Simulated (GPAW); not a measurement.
# TaRu (Cmmm) in GPAW: a series of runs

The runs below take TaRu through single point, with vdW-DF2, revPBE.

Everything below comes from runs of GPAW 26.7.0. Logs are shortened: lines on timing, memory, paths and dates and some standing lists are left out, and cuts for length are marked. The log counts tension as positive stress, the text compression.

### Step 1. The crystal as given

It takes space group Cmmm (No. 65, orthorhombic). The conventional cell has a = 3.308 Å, b = 4.683 Å, c = 4.162 Å, α = 90.00°, β = 90.00°, γ = 90.00°. Ta (site symmetry mmm) has 4 Ru at 2.66 Å and 4 Ta at 2.87 Å as nearest neighbours. Ru (site symmetry mmm) has 4 Ta at 2.66 Å and 4 Ru at 2.87 Å as nearest neighbours.

The cell comes from a database or a generator and needn't be the stable form of this composition.

### Step 2. Single point, vdW-DF2

File run.py:

```python
from ase import Atoms
from ase.dft.bandgap import bandgap
from ase.io import write
from gpaw import GPAW, PW

atoms = Atoms(['Ta', 'Ru'],
              cell=[[1.654122, -2.341613, 0.0],
                    [1.654122, 2.341613, 0.0],
                    [0.0, 0.0, 4.162423]],
              scaled_positions=[[0.5, 0.5, 0.5],
                                [0.0, 0.0, 0.0]],
              pbc=True)

calc = GPAW(mode=PW(600),
            xc={'name': 'vdW-DF2', 'backend': 'libvdwxc'},
            kpts={'size': (10, 10, 7), 'gamma': True},
            occupations={'name': 'fermi-dirac', 'width': 0.05},
            nbands=28,
            convergence={'density': 1e-05, 'energy': 1e-05},
            maxiter=150,
            txt='gpaw.txt')
atoms.calc = calc
energy = atoms.get_potential_energy()
forces = atoms.get_forces()
calc.write('gs.gpw')
write('result.traj', atoms)
print(f'Energy: {energy:.6f} eV')
print('Forces (eV/A):')
print(forces.round(4))
print('Fermi level:', round(calc.get_fermi_level(), 4), 'eV')
print(f'Gap: {bandgap(calc)[0]:.4f} eV, direct: {bandgap(calc, direct=True)[0]:.4f} eV')
```

Potentials or basis: GPAW PAW data sets (gpaw-data 1.2.1), pw.

Run with:

```
> OMP_NUM_THREADS=1 python run.py
```

gpaw.txt:

```text
__  _  _
 | _ |_)|_||  |
 |__||  | ||/\| - 26.7.0

Input parameters:
  mode=PW(ecut=600.0),
  convergence={'density': 1e-05, 'energy': 1e-05},
  kpts=MonkhorstPack(size=(10, 10, 7), gamma=True),
  maxiter=150,
  nbands=28,
  occupations=Occupations(name='fermi-dirac', width=0.05),
  xc=XC(name='vdW-DF2', backend='libvdwxc')

Diagonalizing LCAO Hamiltonian
Converting LCAO to pw mode

           Ta

       Ru

Atoms  # Å, Bohr magnetons
|   | symbol |        x |        y |        z |    initial magnetic moments |
|---|--------|----------|----------|----------|-----------------------------|
| 0 |     Ta | 1.654122 | 0.000000 | 2.081212 | ( 0.0000,  0.0000,  0.0000) |
| 1 |     Ru | 0.000000 | 0.000000 | 0.000000 | ( 0.0000,  0.0000,  0.0000) |

Unit cell  # Å
| periodic |        x |         y |        z |  lengths |     angles |
|----------|----------|-----------|----------|----------|------------|
|      yes | 1.654122 | -2.341613 | 0.000000 | 2.866927 |  90.000000 |
|      yes | 1.654122 |  2.341613 | 0.000000 | 2.866927 |  90.000000 |
|      yes | 0.000000 |  0.000000 | 4.162423 | 4.162423 | 109.525018 |

Number of symmetries: 8
Symmetry operations  # r_c * U_cc + t_c -> r_c
|   | kind |            matrix            |
|---|------|------------------------------|
| 0 |  E   |  1, 0, 0,  0, 1, 0,  0, 0, 1 |
| 1 |  σ   |  1, 0, 0,  0, 1, 0,  0, 0,-1 |
| 2 |  σ   |  0, 1, 0,  1, 0, 0,  0, 0, 1 |
| 3 |  C2  |  0, 1, 0,  1, 0, 0,  0, 0,-1 |
| 4 |  σ   |  0,-1, 0, -1, 0, 0,  0, 0, 1 |
| 5 |  C2  |  0,-1, 0, -1, 0, 0,  0, 0,-1 |
| 6 |  C2  | -1, 0, 0,  0,-1, 0,  0, 0, 1 |
| 7 |  i   | -1, 0, 0,  0,-1, 0,  0, 0,-1 |

BZ-sampling:
  Number of BZ points: 700
  Number of IBZ points: 124

  Monkhorst-Pack size: [10, 10, 7]
  Monkhorst-Pack shift: [0.05, 0.05, 0.0]

K-points  # in reciprocal-cell coordinates
|     |                                coordinates |     weight |
|-----|--------------------------------------------|------------|
|   0 | (  0.00000000,   0.00000000,   0.00000000) | 0.00142857 |
|   1 | (  0.00000000,   0.00000000,   0.14285714) | 0.00285714 |
|   2 | (  0.00000000,   0.00000000,   0.28571429) | 0.00285714 |
|   3 | (  0.00000000,   0.00000000,   0.42857143) | 0.00285714 |
|   4 | (  0.10000000,  -0.10000000,   0.00000000) | 0.00285714 |
|   5 | (  0.10000000,  -0.10000000,   0.14285714) | 0.00571429 |
|   6 | (  0.10000000,  -0.10000000,   0.28571429) | 0.00571429 |
|   7 | (  0.10000000,  -0.10000000,   0.42857143) | 0.00571429 |
|   8 | (  0.10000000,   0.00000000,   0.00000000) | 0.00571429 |
|   9 | (  0.10000000,   0.00000000,   0.14285714) | 0.01142857 |
| ... |                                            |            |
| 123 | (  0.50000000,   0.50000000,   0.42857143) | 0.00285714 |

Plane wave coefficients: 1112
Cutoff: 600.0 eV

Spin-components: 1 (collinear spins)
Bands:           28
Projectors:      12
Spin-degeneracy: 2
Datatype:        complex128

Parallelization:
  kpt:    1
  domain: 1
  band:   1

Density:
  Valence electrons: 29.0
  Components: 1
  Grid points: [18 18 24]
  Charge: 0.0  # |e|

Potential:
  Grid points: [18 18 24]

species:
  Ta:
    name:    Tantalum
    Z:       73.0
    valence: 13
    core:    60
    charge:  0.0  # [|e|]
    compensation charges:
      type: gauss
      rc: 0.42  # [Å]
      lmax: 2
    cutoffs:
      filter: 2.36  # [Å]
      core: 3.45  # [Å]
    projectors
    | kind |    occ | energy [eV] | rcut [Å] |
    |------|--------|-------------|----------|
    |   5s |  2.000 |     -72.790 |    1.365 |
    |   6s |  2.000 |      -5.429 |    1.365 |
    |   5p |  6.000 |     -39.427 |    1.349 |
    |   6p |  0.000 |      -1.396 |    1.349 |
    |   5d |  3.000 |      -3.603 |    1.307 |
    |    d |        |      23.609 |    1.307 |

    Using partial waves for Ta as LCAO basis

  Ru:
    name:    Ruthenium
    Z:       44.0
    valence: 16
    core:    28
    charge:  0.0  # [|e|]
    compensation charges:
      type: gauss
      rc: 0.39  # [Å]
      lmax: 2
    cutoffs:
      filter: 2.16  # [Å]
      core: 1.30  # [Å]
    projectors
    | kind |    occ | energy [eV] | rcut [Å] |
    |------|--------|-------------|----------|
    |   4s |  2.000 |     -76.316 |    1.281 |
    |   5s |  1.000 |      -4.236 |    1.281 |
    |   4p |  6.000 |     -46.423 |    1.286 |
    |   5p |  0.000 |      -0.913 |    1.286 |
    |   4d |  7.000 |      -5.203 |    1.254 |
    |    d |        |      22.008 |    1.254 |

    Using partial waves for Ru as LCAO basis

Reference energy: -547417.566384  # eV

eigensolver:
  PPCG
  Converge bands: occupied
  niter=2

density mixing:
  MSR1-Mixer
  Pratt-step length: 0.05
  Maximum mixing coefficient: 0.75
  Old densities: 10
  SVD Regularization: 0.005
  Good broyden scale: 1.0
  Trust region scale: 1.0
  Backstep threshold: 4.0
  History deletion threshold: 6.0
  Fourier metric: weight=20.0, sigma=0.015

occupation numbers:
  Fermi-Dirac:
    width: 0.0500  # eV

poisson solver:
  ecut: 4800.0  # eV

xc functional:
  name: vdW-DF2 with libvdwxc
  Mode: serial
  Semilocal: GGA_X_RPW86+LDA_C_PW with 2 nearest neighbor stencil
  Local blocksize: 36 x 36 x 48
  PAW datasets: PBE

convergence criteria:
- Maximum integral of absolute [dens]ity change: 1e-05 electrons / valence electron
- Maximum [total energy] change in last 3 cyles: 1e-05 eV / valence electron
- Maximum integral of absolute [eigenst]ate change: 4e-08 eV^2 / valence electron
maximum number of iterations: 150

SCF iterations
|iter     | |      energy | eigst |  dens |
|---------|-|-------------|-------|-------|
|iter:   1| | -267.659918 | +0.05 |       |
|iter:   2| | -267.211556 | -2.67 | -1.13 |
|iter:   3| | -266.746457 | -2.44 | -1.24 |
|iter:   4| | -266.579924 | -2.41 | -1.52 |
|iter:   5| | -266.577406 | -3.33 | -1.97 |
|iter:   6| | -266.583186 | -3.20 | -2.23 |
|iter:   7| | -266.583344 | -4.47 | -2.75 |
|iter:   8| | -266.583345c| -6.05 | -3.61 |
|iter:   9| | -266.583343c| -6.58 | -4.01 |
|iter:  10| | -266.583344c| -8.43c| -4.77 |
|iter:  11| | -266.583343c| -8.63c| -5.49c|

Converged in 11 steps
Energy contributions relative to reference atoms: (reference = -547417.566384)

Energy contributions:
  Kinetic:          14.620990
  Coulomb:         -17.421213
  Zero:             -0.854015
  External:          0.000000
  Xc:             -262.919025
  Entropy:          -0.020161
  Spinorbit:         0.000000
  ----------------------------
  Free energy:    -266.593424
  Extrapolated:   -266.583343

dipole moment: (-11.466708, 0.000000, -14.427379)  # |e|*Ang

Fermi level: 12.722
Eigenvalues  # (at kpt = [0.000, 0.000, 0.000])
| band index |      eig [eV] | occ [0-2] |
|------------|---------------|-----------|
|          0 |       -60.068 |     2.000 |
|        ... |               |           |
|          7 |       -21.390 |     2.000 |
|          8 |         4.793 |     2.000 |
|          9 |         7.436 |     2.000 |
|         10 |         9.178 |     2.000 |
|         11 |        10.069 |     2.000 |
|         12 |        11.113 |     2.000 |
|         13 |        12.371 |     1.998 |
|         14 |        12.388 |     1.997 |
|         15 |        13.665 |     0.000 |
|         16 |        15.429 |     0.000 |
|         17 |        16.158 |     0.000 |
|         18 |        16.314 |     0.000 |
|         19 |        18.554 |     0.000 |
|         20 |        24.180 |     0.000 |
|         21 |        25.316 |     0.000 |
|         22 |        28.116 |     0.000 |
|        ... |               |           |
|         27 |        36.926 |     0.000 |

No gap
No difference between direct/indirect transitions

Forces  # eV/Ang
|       x |       y |       z |
|---------|---------|---------|
| 0.00000 | 0.00000 | 0.00000 |  # Ta   0
| 0.00000 | 0.00000 | 0.00000 |  # Ru   1

# Writing to gs.gpw (mode='')
```

It took 40 s on 1 thread of Intel Xeon 6975P-C (Granite Rapids), shared host; peak memory 0.24 GiB.

Results:

* Free energy: -266.5934 eV
* Band gap on the k mesh: none (metal or under the smearing width)

Levels at points of the mesh, in eV from the Fermi level:
```csv
k point,band 10,band 11,band 12,band 13,band 14,band 15,band 16,band 17,band 18,band 19
"(0.00, 0.00, 0.00)",-5.29,-3.54,-2.65,-1.61,-0.35,-0.33,0.94,2.71,3.44,3.59
"(0.50, 0.00, 0.00)",-3.88,-2.99,-2.54,-1.81,-1.40,-0.77,-0.01,2.77,3.47,3.83
"(0.50, 0.50, 0.00)",-5.21,-4.98,-4.04,0.77,1.06,1.82,2.96,3.93,5.10,6.34
```

Caveat: the PAW data sets were made with another functional, which shifts forces and pressure a little. The run has no spin-orbit coupling, so splittings on Ta are missing.

### Step 3. Single point, revPBE

run.py: that of step 2 with these lines changed.

```diff
@@ -3,2 +3,3 @@
 from ase.io import write
+from ase.units import GPa
 from gpaw import GPAW, PW
@@ -14,3 +15,3 @@
 calc = GPAW(mode=PW(600),
-            xc={'name': 'vdW-DF2', 'backend': 'libvdwxc'},
+            xc='revPBE',
             kpts={'size': (10, 10, 7), 'gamma': True},
@@ -24,2 +25,3 @@
 forces = atoms.get_forces()
+stress = atoms.get_stress()
 calc.write('gs.gpw')
@@ -29,2 +31,3 @@
 print(forces.round(4))
+print('Stress (GPa):', (stress / GPa).round(3))
 print('Fermi level:', round(calc.get_fermi_level(), 4), 'eV')
```

Potentials or basis: the program's PAW data sets (release 1.2.1) made for this functional, pw.

Run with:

```
> OMP_NUM_THREADS=1 python run.py
```

gpaw.txt:

```text
__  _  _
 | _ |_)|_||  |
 |__||  | ||/\| - 26.7.0

Input parameters:
  mode=PW(ecut=600.0),
  convergence={'density': 1e-05, 'energy': 1e-05},
  kpts=MonkhorstPack(size=(10, 10, 7), gamma=True),
  maxiter=150,
  nbands=28,
  occupations=Occupations(name='fermi-dirac', width=0.05),
  xc=XC(name='revPBE')

Diagonalizing LCAO Hamiltonian
Converting LCAO to pw mode

           Ta

       Ru

Atoms  # Å, Bohr magnetons
|   | symbol |        x |        y |        z |    initial magnetic moments |
|---|--------|----------|----------|----------|-----------------------------|
| 0 |     Ta | 1.654122 | 0.000000 | 2.081212 | ( 0.0000,  0.0000,  0.0000) |
| 1 |     Ru | 0.000000 | 0.000000 | 0.000000 | ( 0.0000,  0.0000,  0.0000) |

Unit cell  # Å
| periodic |        x |         y |        z |  lengths |     angles |
|----------|----------|-----------|----------|----------|------------|
|      yes | 1.654122 | -2.341613 | 0.000000 | 2.866927 |  90.000000 |
|      yes | 1.654122 |  2.341613 | 0.000000 | 2.866927 |  90.000000 |
|      yes | 0.000000 |  0.000000 | 4.162423 | 4.162423 | 109.525018 |

Number of symmetries: 8
Symmetry operations  # r_c * U_cc + t_c -> r_c
|   | kind |            matrix            |
|---|------|------------------------------|
| 0 |  E   |  1, 0, 0,  0, 1, 0,  0, 0, 1 |
| 1 |  σ   |  1, 0, 0,  0, 1, 0,  0, 0,-1 |
| 2 |  σ   |  0, 1, 0,  1, 0, 0,  0, 0, 1 |
| 3 |  C2  |  0, 1, 0,  1, 0, 0,  0, 0,-1 |
| 4 |  σ   |  0,-1, 0, -1, 0, 0,  0, 0, 1 |
| 5 |  C2  |  0,-1, 0, -1, 0, 0,  0, 0,-1 |
| 6 |  C2  | -1, 0, 0,  0,-1, 0,  0, 0, 1 |
| 7 |  i   | -1, 0, 0,  0,-1, 0,  0, 0,-1 |

BZ-sampling:
  Number of BZ points: 700
  Number of IBZ points: 124

  Monkhorst-Pack size: [10, 10, 7]
  Monkhorst-Pack shift: [0.05, 0.05, 0.0]

K-points  # in reciprocal-cell coordinates
|     |                                coordinates |     weight |
|-----|--------------------------------------------|------------|
|   0 | (  0.00000000,   0.00000000,   0.00000000) | 0.00142857 |
|   1 | (  0.00000000,   0.00000000,   0.14285714) | 0.00285714 |
|   2 | (  0.00000000,   0.00000000,   0.28571429) | 0.00285714 |
|   3 | (  0.00000000,   0.00000000,   0.42857143) | 0.00285714 |
|   4 | (  0.10000000,  -0.10000000,   0.00000000) | 0.00285714 |
|   5 | (  0.10000000,  -0.10000000,   0.14285714) | 0.00571429 |
|   6 | (  0.10000000,  -0.10000000,   0.28571429) | 0.00571429 |
|   7 | (  0.10000000,  -0.10000000,   0.42857143) | 0.00571429 |
|   8 | (  0.10000000,   0.00000000,   0.00000000) | 0.00571429 |
|   9 | (  0.10000000,   0.00000000,   0.14285714) | 0.01142857 |
| ... |                                            |            |
| 123 | (  0.50000000,   0.50000000,   0.42857143) | 0.00285714 |

Plane wave coefficients: 1112
Cutoff: 600.0 eV

Spin-components: 1 (collinear spins)
Bands:           28
Projectors:      12
Spin-degeneracy: 2
Datatype:        complex128

Parallelization:
  kpt:    1
  domain: 1
  band:   1

Density:
  Valence electrons: 29.0
  Components: 1
  Grid points: [18 18 24]
  Charge: 0.0  # |e|

Potential:
  Grid points: [18 18 24]

species:
  Ta:
    name:    Tantalum
    Z:       73.0
    valence: 13
    core:    60
    charge:  0.0  # [|e|]
    compensation charges:
      type: gauss
      rc: 0.42  # [Å]
      lmax: 2
    cutoffs:
      filter: 2.36  # [Å]
      core: 3.45  # [Å]
    projectors
    | kind |    occ | energy [eV] | rcut [Å] |
    |------|--------|-------------|----------|
    |   5s |  2.000 |     -72.760 |    1.365 |
    |   6s |  2.000 |      -5.377 |    1.365 |
    |   5p |  6.000 |     -39.398 |    1.349 |
    |   6p |  0.000 |      -1.371 |    1.349 |
    |   5d |  3.000 |      -3.553 |    1.307 |
    |    d |        |      23.658 |    1.307 |

    Using partial waves for Ta as LCAO basis

  Ru:
    name:    Ruthenium
    Z:       44.0
    valence: 16
    core:    28
    charge:  0.0  # [|e|]
    compensation charges:
      type: gauss
      rc: 0.39  # [Å]
      lmax: 2
    cutoffs:
      filter: 2.16  # [Å]
      core: 1.30  # [Å]
    projectors
    | kind |    occ | energy [eV] | rcut [Å] |
    |------|--------|-------------|----------|
    |   4s |  2.000 |     -76.253 |    1.281 |
    |   5s |  1.000 |      -4.137 |    1.281 |
    |   4p |  6.000 |     -46.367 |    1.286 |
    |   5p |  0.000 |      -0.879 |    1.286 |
    |   4d |  7.000 |      -5.145 |    1.254 |
    |    d |        |      22.067 |    1.254 |

    Using partial waves for Ru as LCAO basis

Reference energy: -547432.567709  # eV

eigensolver:
  PPCG
  Converge bands: occupied
  niter=2

density mixing:
  MSR1-Mixer
  Pratt-step length: 0.05
  Maximum mixing coefficient: 0.75
  Old densities: 10
  SVD Regularization: 0.005
  Good broyden scale: 1.0
  Trust region scale: 1.0
  Backstep threshold: 4.0
  History deletion threshold: 6.0
  Fourier metric: weight=20.0, sigma=0.015

occupation numbers:
  Fermi-Dirac:
    width: 0.0500  # eV

poisson solver:
  ecut: 4800.0  # eV

xc functional:
  name: revPBE with 2 nearest neighbor stencil

convergence criteria:
- Maximum integral of absolute [dens]ity change: 1e-05 electrons / valence electron
- Maximum [total energy] change in last 3 cyles: 1e-05 eV / valence electron
- Maximum integral of absolute [eigenst]ate change: 4e-08 eV^2 / valence electron
maximum number of iterations: 150

SCF iterations
|iter     | |      energy | eigst |  dens |
|---------|-|-------------|-------|-------|
|iter:   1| |  -20.049304 | +0.10 |       |
|iter:   2| |  -19.405451 | -2.61 | -1.05 |
|iter:   3| |  -18.822531 | -2.30 | -1.16 |
|iter:   4| |  -18.666342 | -2.37 | -1.43 |
|iter:   5| |  -18.662601 | -3.43 | -1.87 |
|iter:   6| |  -18.666103 | -3.91 | -2.24 |
|iter:   7| |  -18.665848 | -5.05 | -2.69 |
|iter:   8| |  -18.665855c| -6.58 | -3.67 |
|iter:   9| |  -18.665854c| -7.82c| -4.31 |
|iter:  10| |  -18.665855c| -7.48c| -4.73 |
|iter:  11| |  -18.665855c| -8.44c| -5.67c|

Converged in 11 steps
Energy contributions relative to reference atoms: (reference = -547432.567709)

Energy contributions:
  Kinetic:           4.730180
  Coulomb:          -9.391483
  Zero:             -0.379885
  External:          0.000000
  Xc:              -13.614692
  Entropy:          -0.019949
  Spinorbit:         0.000000
  ----------------------------
  Free energy:     -18.675829
  Extrapolated:    -18.665855

dipole moment: (-11.527220, 0.000000, -14.503514)  # |e|*Ang

Fermi level: 12.548
Eigenvalues  # (at kpt = [0.000, 0.000, 0.000])
| band index |      eig [eV] | occ [0-2] |
|------------|---------------|-----------|
|          0 |       -60.106 |     2.000 |
|        ... |               |           |
|          7 |       -21.454 |     2.000 |
|          8 |         4.417 |     2.000 |
|          9 |         7.163 |     2.000 |
|         10 |         8.958 |     2.000 |
|         11 |         9.920 |     2.000 |
|         12 |        10.969 |     2.000 |
[... 8 lines left out ...]
|         21 |        25.187 |     0.000 |
|         22 |        27.726 |     0.000 |
|        ... |               |           |
|         27 |        36.497 |     0.000 |

No gap
No difference between direct/indirect transitions

Forces  # eV/Ang
|       x |       y |       z |
|---------|---------|---------|
| 0.00000 | 0.00000 | 0.00000 |  # Ta   0
| 0.00000 | 0.00000 | 0.00000 |  # Ru   1

Stress tensor  # eV/Ang^3
|         x |         y |         z |
|-----------|-----------|-----------|
| -0.021978 |  0.000000 |  0.000000 |
|  0.000000 | -0.001376 |  0.000000 |
|  0.000000 |  0.000000 | -0.021735 |

# Writing to gs.gpw (mode='')
```

Wall time 41 s (1 thread of Intel Xeon 6975P-C (Granite Rapids), shared host); peak memory 0.22 GiB.

Results:

```
Free energy            : -18.6758 eV
Pressure               : 2.4 GPa
Band gap on the k mesh : none (metal or under the smearing width)
```

Spin-orbit coupling is left out, which matters for the levels of Ta.
